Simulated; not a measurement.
Crystal: NaBi.

```xyz
2
Lattice="3.4052 0.0000 0.0000 0.0000 3.4052 0.0000 0.0000 0.0000 4.8671" Properties=species:S:1:pos:R:3 pbc="T T T"
Bi    0.0000    0.0000    0.0000
Na    1.7026    1.7026    2.4336
```

The cell is a database's computed one.

Base run:

```yaml
Program: an electronic-structure code
Functional: PBE
Potentials_or_basis: all-electron LAPW, scalar-relativistic
Cutoff: 163 eV (chosen from the basis error)
Basis_error_allowed: 0.001 eV/atom
k_mesh: 8 × 8 × 6
Occupations: gaussian, width 0.021 eV
Spin: no spin polarisation
```

Its results: band gap on the k mesh none (metal or under the smearing width); pressure 0.9 GPa.

**Question.** The run is repeated on the same cell with these changes: functional from PBE to PBEsol; occupations from gaussian, width 0.021 eV to gaussian, width 0.1 eV. What comes out?

**Answer.** Band gap on the k mesh none (metal or under the smearing width); pressure -0.6 GPa.

Caveats: spin-orbit coupling is left out, which moves the levels of the heavy elements.

Wall times with 2 atoms in the input: PBE single point, 29 s; PBEsol single point, 30 s. They ran on one thread of Intel Xeon at 2.5 GHz (Skylake/Cascade Lake). This isn't a like-for-like benchmark. The hosts were shared, so the times are rough. The program was a development build.
